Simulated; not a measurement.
**Step by step: FeNi, relaxation of cell and atoms**

These are results of an electronic-structure code, DFT, PBE, all-electron LAPW, scalar-relativistic, not measurements.

Command: `dft run input.yaml --threads 1 --pin off --max-ram 3072MiB --backend cpu --events-out ev --progress --plain --runs-dir out` The run took 7.1 min on 1 thread of Arm Neoverse N1, with other jobs on the host.

```yaml
crystal:
  lattice:
    - [2.507412392, 0.0, 0.0]
    - [0.0, 2.507412392, 0.0]
    - [0.0, 0.0, 3.5458157079]
  atoms:
    - { symbol: Fe, position: [0.0, 0.0, 0.0], spin: 3.0 }
    - { symbol: Ni, position: [0.5, 0.5, 0.5], spin: 1.5 }
magnetization:
  spin_polarized: true
kpoints:
  mp_grid: { grid: [13, 13, 9] }
scf:
  occupations: { method: fermi_dirac, width: 0.05 }
hamiltonian:
  xc: pbe
  pseudopotentials: { kind: all_electron, lapw: { basis_error: 0.001 } }
output:
  forces: true
  stress: true
relax:
  f_tol: 0.005
  max_steps: 80
  cell: {}
```

The run is spin-polarised from parallel moments and ends with 3.24 μB in the cell; other orders may lie lower.

The cell comes from COD entry 9010017, which wasn't checked; take it as a given geometry. The listed cell was then made from it by scaling, straining or moving an atom.

Each frame lists the cell vectors (Å), then Cartesian positions (Å); symmetry keeps all forces zero. Free energies count from the first step, -76017.1032 eV.

The walk took 5 evaluations in all; steps that aren't listed are left out.

Step 1: E = 0.0 meV, P = 2.70 GPa

```
cell 2.5074 0.0000 0.0000 0.0000 2.5074 0.0000 0.0000 0.0000 3.5458
Fe    0.0000    0.0000    0.0000
Ni    1.2537    1.2537    1.7729
```

Step 2: E = -2.3 meV, P = 1.23 GPa

```
cell 2.5110 0.0000 0.0000 0.0000 2.5110 0.0000 0.0000 0.0000 3.5620
Fe    0.0000    0.0000    0.0000
Ni    1.2555    1.2555    1.7810
```

**Question.** How does the relaxation end?

**Answer.** It converges, with a = 2.513 Å, b = 2.513 Å, c = 3.578 Å, α = 90.00°, β = 90.00°, γ = 90.00° (conventional cell, space group P4/mmm). The last solve (on a basis chosen afresh for the final cell, so its energy is not quite comparable) gives E = -3.0 meV, P = -0.02 GPa:
```
cell 2.5134 0.0000 0.0000 0.0000 2.5134 0.0000 0.0000 0.0000 3.5784
Fe    0.0000    0.0000    0.0000
Ni    1.2567    1.2567    1.7892
```
